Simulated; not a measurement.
# PbI2 (P-3m1): band structure

Does PbI2 (P-3m1) have a gap, and where are its band edges? Wanted for PbI2 (P-3m1): a band structure.

All numbers are computed with an electronic-structure code, driven from Python. Level of theory: DFT PBE, plane waves, PAW.

## (1) Starting point

It takes space group P-3m1 (No. 164, trigonal). The conventional cell has a = 4.555 Å, b = 4.555 Å, c = 6.977 Å, α = 90.00°, β = 90.00°, γ = 120.00°. Pb (site symmetry -3m) has 6 I at 3.21 Å in its first shell of neighbours. I (site symmetry 3m) is surrounded by 3 Pb at 3.21 Å.

No structure file is read: the coordinates are typed or built in the script.

## (2) The script

Input file pbi2.py:

```python
from pathlib import Path
import sys

import dft as az
import numpy as np


def main() -> None:
    cell = (
        az.Lattice.of((4.555, 0.0, 0.0), (-2.2775, 3.944746, 0.0), (0.0, 0.0, 6.977))
        .atom("Pb", (0.0, 0.0, 0.0))
        .atom("I", (1 / 3, 2 / 3, 0.265))
        .atom("I", (2 / 3, 1 / 3, 0.735))
    )

    path = [
        ("G", (0.0, 0.0, 0.0)),
        ("M", (0.5, 0.0, 0.0)),
        ("K", (0.33333, 0.33333, 0.0)),
        ("G", (0.0, 0.0, 0.0)),
        ("A", (0.0, 0.0, 0.5)),
        ("L", (0.5, 0.0, 0.5)),
        ("H", (0.33333, 0.33333, 0.5)),
        ("A", (0.0, 0.0, 0.5)),
    ]
    model = (
        cell.calculation()
        .functional("PBE")
        .basis(19 * az.Ha)
        .kpoints(6, 6, 4, center="gamma")
        .occupations(az.OccupationsMethod.FIXED)
        .band_structure([point for _, point in path], intervals=8)
        .scf(extra_bands=10)
        .density()
        .electron_localization_function()
        .output_files(volumetric_format="npy")
    )
    try:
        result = model.run(threads=1, backend="cpu")
    except az.NonConvergedError as error:
        sys.exit(f"no convergence: {error}")
    except az.RefusalError as error:
        sys.exit(f"input refused: {error}")
    rep = result.report

    print(f"free energy      {rep['free_energy_ev']:.5f} eV")
    print(f"per atom         {rep['free_energy_ev'] / len(result.lattice.sites):.5f} eV")
    print(f"SCF iterations   {rep['n_iterations']}  (converged: {rep['converged']})")

    folder = Path(result.write_results("elf"))
    elf = np.load(folder / "elf.npy")
    peak = np.unravel_index(elf.argmax(), elf.shape)
    print(f"largest ELF {elf.max():.3f} at grid fractions", np.round(np.array(peak) / elf.shape, 3))
    for level in (0.2, 0.5, 0.7, 0.8, 0.9):
        print(f"share of the cell with ELF over {level}: {np.mean(elf > level):.3f}")

    bands = result.band_structure()
    fermi = bands.fermi_energy_ev
    print(f"zero of the bands: {fermi:.3f} eV, the Fermi level found on the SCF mesh")
    levels = bands.channels[0].eigenvalues_ev - fermi
    filled = round(rep["n_electrons"]) // 2
    valence, conduction = levels[:, filled - 1], levels[:, filled]
    print("k (fractions)              top valence  bottom conduction (eV)")
    for k, lo, hi in zip(bands.kpoints_frac, valence, conduction):
        print(f"{k[0]:7.3f} {k[1]:7.3f} {k[2]:7.3f} {lo:12.3f} {hi:13.3f}")
    print(f"on this path: least direct gap {np.min(conduction - valence):.3f} eV, least gap {conduction.min() - valence.max():.3f} eV")


if __name__ == "__main__":
    main()
```

## (3) Running it

On the command line:

```console
$ python pbi2.py
```

Log:

```text
free energy      -26934.18371 eV
per atom         -8978.06124 eV
SCF iterations   7  (converged: True)
largest ELF 0.985 at grid fractions [0.333 0.667 0.259]
share of the cell with ELF over 0.2: 0.541
share of the cell with ELF over 0.5: 0.285
share of the cell with ELF over 0.7: 0.119
share of the cell with ELF over 0.8: 0.000
share of the cell with ELF over 0.9: 0.000
zero of the bands: 5.163 eV, the Fermi level found on the SCF mesh
k (fractions)              top valence  bottom conduction (eV)
  0.000   0.000   0.000       -0.717         2.458
  0.062   0.000   0.000       -0.621         2.563
  0.125   0.000   0.000       -0.342         2.779
  0.188  -0.000   0.000       -0.212         2.816
  0.250   0.000   0.000       -0.234         2.831
  0.312   0.000   0.000       -0.301         2.868
  0.375  -0.000   0.000       -0.350         2.880
  0.438  -0.000   0.000       -0.376         2.873
  0.500   0.000   0.000       -0.384         2.867
  0.479   0.042   0.000       -0.390         2.925
  0.458   0.083   0.000       -0.411         3.087
  0.437   0.125   0.000       -0.450         3.324
  0.417   0.167   0.000       -0.507         3.599
  0.396   0.208   0.000       -0.575         3.876
  0.375   0.250   0.000       -0.639         4.115
  0.354   0.292   0.000       -0.682         4.271
  0.333   0.333   0.000       -0.697         4.312
  0.292   0.292   0.000       -0.650         4.192
[...]
  0.000   0.000   0.000       -0.717         2.458
  0.000   0.000   0.062       -0.657         2.449
  0.000   0.000   0.125       -0.532         2.423
  0.000   0.000   0.188       -0.395         2.385
  0.000   0.000   0.250       -0.267         2.339
  0.000   0.000   0.312       -0.157         2.292
  0.000   0.000   0.375       -0.072         2.252
  0.000   0.000   0.438       -0.018         2.225
  0.000   0.000   0.500        0.000         2.216
  0.062   0.000   0.500       -0.033         2.362
  0.125   0.000   0.500       -0.127         2.669
  0.188  -0.000   0.500       -0.274         2.954
  0.250   0.000   0.500       -0.444         3.154
  0.312   0.000   0.500       -0.592         3.257
  0.375  -0.000   0.500       -0.669         3.278
  0.438  -0.000   0.500       -0.675         3.254
  0.500   0.000   0.500       -0.666         3.237
  0.479   0.042   0.500       -0.654         3.252
  0.458   0.083   0.500       -0.611         3.290
  0.437   0.125   0.500       -0.522         3.334
  0.417   0.167   0.500       -0.392         3.370
  0.396   0.208   0.500       -0.260         3.392
  0.375   0.250   0.500       -0.160         3.397
  0.354   0.292   0.500       -0.102         3.376
  0.333   0.333   0.500       -0.085         3.371
  0.292   0.292   0.500       -0.124         3.338
  0.250   0.250   0.500       -0.177         3.325
  0.208   0.208   0.500       -0.207         3.287
  0.167   0.167   0.500       -0.216         3.175
  0.125   0.125   0.500       -0.196         2.998
  0.083   0.083   0.500       -0.132         2.746
  0.042   0.042   0.500       -0.043         2.404
  0.000   0.000   0.500        0.000         2.216
on this path: least direct gap 2.216 eV, least gap 2.216 eV
```

Wall time 15 s (1 thread of Arm Neoverse V1, shared host); peak memory 0.54 GiB.

## (4) What the engine kept of the run

The report of the run holds:

```
                                                                  item         value
                                                     SCF cycles in all             7
                                                       k-points solved            24
                                                           plane waves          3391
                                                                 bands            34
                                                     valence electrons            48
                                                      free energy (eV)  -26934.18371
                                                      Fermi level (eV)         5.163
lowest empty less highest filled level on the mesh, by band count (eV)         2.216
```

## (5) The bands that the run computed

The run's results hold a band table, bands.tsv.

bands.tsv at the labelled points (eV, zero at the valence-band top; the bands nearest the gap):

```
point  band 21  band 22  band 23  band 24  band 25  band 26  band 27  band 28
    Γ    -1.03    -0.94    -0.94    -0.72     2.46     3.35     3.35     6.41
    M    -2.10    -1.58    -0.78    -0.38     2.87     3.70     4.75     5.07
    K    -2.33    -1.63    -1.63    -0.70     4.31     4.31     4.59     6.41
    Γ    -1.03    -0.94    -0.94    -0.72     2.46     3.35     3.35     6.41
    A    -1.17    -0.76    -0.76     0.00     2.22     3.17     3.17     6.42
    L    -1.74    -1.35    -1.15    -0.67     3.24     3.74     4.16     5.80
    H    -2.68    -0.78    -0.78    -0.09     3.37     3.37     4.17     7.05
    A    -1.17    -0.76    -0.76     0.00     2.22     3.17     3.17     6.42
```

Highest filled and lowest empty level along the path:

```
distance (1/Å)  highest filled (eV)  lowest empty (eV)
          0.00                -0.72               2.46
          0.40                -0.23               2.83
          0.80                -0.38               2.87
          1.03                -0.51               3.60
          1.26                -0.70               4.31
          1.72                -0.27               3.33
          2.18                -0.72               2.46
          2.40                -0.27               2.34
          2.63                 0.00               2.22
          3.02                -0.44               3.15
          3.42                -0.67               3.24
          3.65                -0.39               3.37
          3.88                -0.09               3.37
          4.34                -0.22               3.17
          4.80                 0.00               2.22
```

## (6) Fields in real space

Density in a lattice plane of the grid's cell (edges 4.56 and 6.98 Å, at 0.000 of the third edge), which holds Pb.

Values in e/Å³, 12 rows by 8 columns:
```
 3.54  1.47  0.24  0.08  0.07  0.08  0.24  1.47
 0.35  0.22  0.12  0.14  0.17  0.14  0.12  0.22
 0.05  0.05  0.09  0.19  0.26  0.19  0.09  0.05
 0.01  0.02  0.06  0.14  0.19  0.14  0.06  0.02
 0.01  0.01  0.03  0.06  0.08  0.06  0.03  0.01
 0.00  0.01  0.01  0.03  0.04  0.03  0.01  0.01
 0.01  0.01  0.03  0.06  0.08  0.06  0.03  0.01
 0.01  0.02  0.06  0.14  0.19  0.14  0.06  0.02
 0.05  0.05  0.09  0.19  0.26  0.19  0.09  0.05
 0.35  0.22  0.12  0.14  0.17  0.14  0.12  0.22
 3.54  1.47  0.24  0.08  0.07  0.08  0.24  1.47
10.26  3.69  0.40  0.07  0.04  0.07  0.40  3.69
```
Columns run along the first of these edges and rows up along the second, over one cell in 8 and 12 even steps from the bottom left corner. Atoms in the plane (fractional): Pb at (0.00, 0.00).

ELF in the same plane.

Ten even steps from ' ' (0.00) to '@' (0.76):
```
  ..==++==::..........::==++==..
====++==--::::======::::--==++==
++++==--::--++##%%##++--::--==++
----::..::++%%@@@@@@%%++::..::--
..    ..==##@@@@@@@@@@##==..    
      ::++%%@@@@@@@@@@%%++::    
      ..==##%%@@@@@@%%##==..    
        ::==**######**==::      
          ......::......        
                                
          ......::......        
        ::==**######**==::      
      ..==##%%@@@@@@%%##==..    
      ::++%%@@@@@@@@@@%%++::    
..    ..==##@@@@@@@@@@##==..    
----::..::++%%@@@@@@%%++::..::--
++++==--::--++##%%##++--::--==++
====++==--::::======::::--==++==
  ..==++==::..........::==++==..
    ::++==::..      ..::==++::  
```
Columns run along the first of these edges and rows up along the second, over one cell in 16 and 20 even steps from the bottom left corner. Atoms in the plane (fractional): Pb at (0.00, 0.00).

Both are smooth fields of the valence electrons: close to the nuclei they are not physical.

The highest ELF values outside the cores: 0.79 beside I, off the lines to its neighbours, 1.3 Å from I.

## (7) The command-line twin

The engine's input of that run, saved to a file, gives the whole log.

Input file input.yaml:

```yaml
crystal:
  lattice:
    - [4.555, 0.0, 0.0]
    - [-2.2775, 3.944746, 0.0]
    - [0.0, 0.0, 6.977]
  atoms:
    - { symbol: Pb, position: [0.0, 0.0, 0.0] }
    - { symbol: I, position: [0.3333333333333, 0.6666666666667, 0.265] }
    - { symbol: I, position: [0.6666666666667, 0.3333333333333, 0.735] }
basis:
  ecutwfc: 517.0163386738
kpoints:
  mp_grid: { grid: [6, 6, 4], shift: [0.0, 0.0, 0.0] }
  band_path:
    path:
      - [0.0, 0.0, 0.0]
      - [0.5, 0.0, 0.0]
      - [0.33333, 0.33333, 0.0]
      - [0.0, 0.0, 0.0]
      - [0.0, 0.0, 0.5]
      - [0.5, 0.0, 0.5]
      - [0.33333, 0.33333, 0.5]
      - [0.0, 0.0, 0.5]
    npoints: 8
hamiltonian:
  xc: pbe
scf:
  n_extra_bands: 10
  occupations: { method: fixed }
output:
  write_density: true
  volumetric_format: npy
  elf: true
```

On the command line:

```console
$ dft run input.yaml --threads 1 --pin off --max-ram 3072MiB --backend cpu --events-out ev --progress --plain --runs-dir out
```

Log, shortened:

```text
Warning: RAYON_NUM_THREADS=1 ignored (pool sized by the plan → 1); use --threads N
scf.n_extra_bands = 10 over 24 filled bands (N_el = 48.0): the run solves 34 bands
[...]
Pseudopotentials: kind: paw
Pseudopotential: Pb, paw, valence charge 14, recommended cutoff 420 eV (normal), Pb.paw
Pseudopotential: I, paw, valence charge 17, recommended cutoff 420 eV (normal), I.paw
Functional definition: PBE
[...]
Crystal: 3 atoms, lattice volume = 125.365 Å³
Basis set: ecut = 517.0163386738 eV, 3391 PW (Γ)
Bands: 34, of which v1, the nominal top of the filled ones, is band 24 counted from 1 (23 counted from 0)
Symmetry: 12 space group operations
Space group: P-3m1 (ITA 164), of the structure as read, at distance tolerance 5.0e-5 Å
k-points: 24 of 144
[...]
SCF iter   1: F=—  HF=-26934.185135 eV  |F-HF|=—  |Δ(HF+E_count)|=         —  Δρ=6.09e-4  dr2=3.66e-4  ethr=1.77e-3  ⟨swp⟩=5.2  Hψ=2992  notcnv=0  defer=183
[...]
SCF iter   7: F=-26934.183714 eV  HF=-26934.183715 eV  |F-HF|=6.74e-8  |Δ(HF+E_count)|=   8.93e-9  Δρ=7.09e-6  dr2=5.80e-8  ethr=2.08e-10  ⟨swp⟩=14.3  Hψ=5140  notcnv=0
[...]
NSCF: frozen V_eff on 57 k-points
SCF converged after 7 iterations
Free energy (F): -26934.183714 eV
[...]
E sigma→0 (E₀):  -26934.183714 eV
Fermi energy:    5.162547 eV
[...]
--- Band table (eV; the first three rows and the last of 24) ---
[...]
```

Run time: 15 s. Hardware: 1 thread of Arm Neoverse V1, shared host; peak memory 0.46 GiB.

Script and command line differ by 0.000 meV in the energy.

## (8) Summary of results

| quantity | value |
| --- | --- |
| free energy | -26934.1837 eV (-8978.0612 eV/atom) |
| gap on the path | 2.22 eV, direct |
| valence top / conduction bottom | at A / at A |
| highest ELF outside the cores | 0.79, beside I, off the lines to its neighbours |

The path gives a gap of 2.22 eV, direct (valence top at A, conduction bottom at A); points off the path could narrow it. Spin-orbit coupling is left out, which matters for the heavy elements here. Caveats:
- Spin-orbit coupling, left out here, can change this gap by several tenths of an eV, and inverted bands can meet off the mesh.
- Densities and potentials on the grid are those of the valence electrons, and inside the cores they hang on the potentials used.
- Gaps and levels are Kohn-Sham values on a finite set of k-points, without spin-orbit coupling.
